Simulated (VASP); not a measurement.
Input of a VASP 6.6.1 run:

INCAR

```
SYSTEM = BaO2
ALGO = Normal
EDIFF = 1E-6
EDIFFG = -0.01
ENCUT = 600
GGA = PE
IBRION = 2
ISIF = 3
ISMEAR = 0
IVDW = 12
LASPH = .True.
LCHARG = .False.
LREAL = .False.
LWAVE = .False.
NELM = 100
NSW = 100
PREC = Accurate
SIGMA = 0.02
```

The input KPOINTS:

```
k-points
0
Gamma
  10 10 10
  0 0 0
```

POSCAR

```
BaO2
1.0
   -1.9190074200      1.9190074200      3.4490995400
    1.9190074200     -1.9190074200      3.4490995400
    1.9190074200      1.9190074200     -3.4490995400
Ba O
1 2
Direct
    0.0000000000      0.0000000000      0.0000000000
    0.3916642400      0.3916642400      0.0000000000
    0.6083357900      0.6083357900      0.0000000000
```

Potentials or basis: VASP PAW PBE potentials, release 64 (Ba_sv, O).

The run is started by

```console
$ cat potpaw_PBE.64/Ba_sv/POTCAR potpaw_PBE.64/O/POTCAR > POTCAR
$ mpirun -np 1 vasp_std > vasp.out
```

**Question.** Predict the relaxed volume.

**Answer.** 16.95 Å³/atom.

**Question.** Predict the space group after relaxing (to 0.05 Å).

**Answer.** I4/mmm (No. 139).

**Question.** Predict the relaxed cell.

**Answer.** a = 4.391 Å, b = 4.391 Å, c = 4.391 Å, α = 128.18°, β = 128.18°, γ = 76.34°.

**Question.** What does it give for the band gap on the k mesh?

**Answer.** 2.24 eV, direct.

Step by step:
```csv
step,energy change (eV),largest force (eV/Å),pressure (GPa),volume (Å³)
1,0.0000,0.1094,0.13,50.81
2,0.0007,0.1999,-0.39,50.91
3,-0.0003,0.0004,-0.05,50.84
```

Caveat: spin-orbit coupling is left out, which moves the levels of the heavy elements. A k mesh can miss the band edges.

The PBE+D3(BJ) cell relaxation behind this (3 atoms in its input) took 2.2 min of wall time on one MPI rank of Intel Xeon Platinum 8559C (Emerald Rapids). The host was shared with other jobs, which can slow a run.
